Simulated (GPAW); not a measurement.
The system is Co3W.

```
W Co
1.0
     3.56687    0.00000    0.00000
     0.00000    3.56687    0.00000
     0.00000    0.00000    3.56687
W Co
1 3
Direct
  0.00000 0.00000 0.00000
  0.00000 0.50000 0.50000
  0.50000 0.00000 0.50000
  0.50000 0.50000 0.00000
```

The cell comes from a database or a generator and needn't be the stable form of this composition.

Base run:

| Quantity | Value |
| --- | --- |
| Program | GPAW 26.7.0 |
| Functional | PBEsol |
| Potentials or basis | PAW data sets generated in the run's folder for this functional |
| Cutoff | 600 eV |
| Basis | pw |
| k mesh | 8 × 8 × 8 |
| Occupations | fermi-dirac, width 0.05 eV |
| Spin | collinear spin, ferromagnetic start |
| Starting moments | [0.0, 2.0, 2.0, 2.0] μB |
| Hubbard terms | Co d U = 2 eV |

Its results: pressure -3.6 GPa; net moment 1.08 μB per cell; site moments W -0.23; Co +0.52 μB.

The run is repeated on the same cell with these changes: hubbard terms from Co d U = 2 eV to Co d U = 1 eV. What comes out?

Pressure -3.9 GPa; net moment 0.91 μB per cell; site moments W -0.17; Co +0.41 μB.

Caveats: the U is typed as a test and isn't derived for this compound.

Not every run made on this cell is shown here.

Of two timed runs behind this (PBEsol+U band structure; inputs of 4 atoms), the shorter took 5.3 min of wall time and the longer 5.5 min, on one thread of Arm Neoverse V1. The hosts were shared with other jobs, which can slow a run.
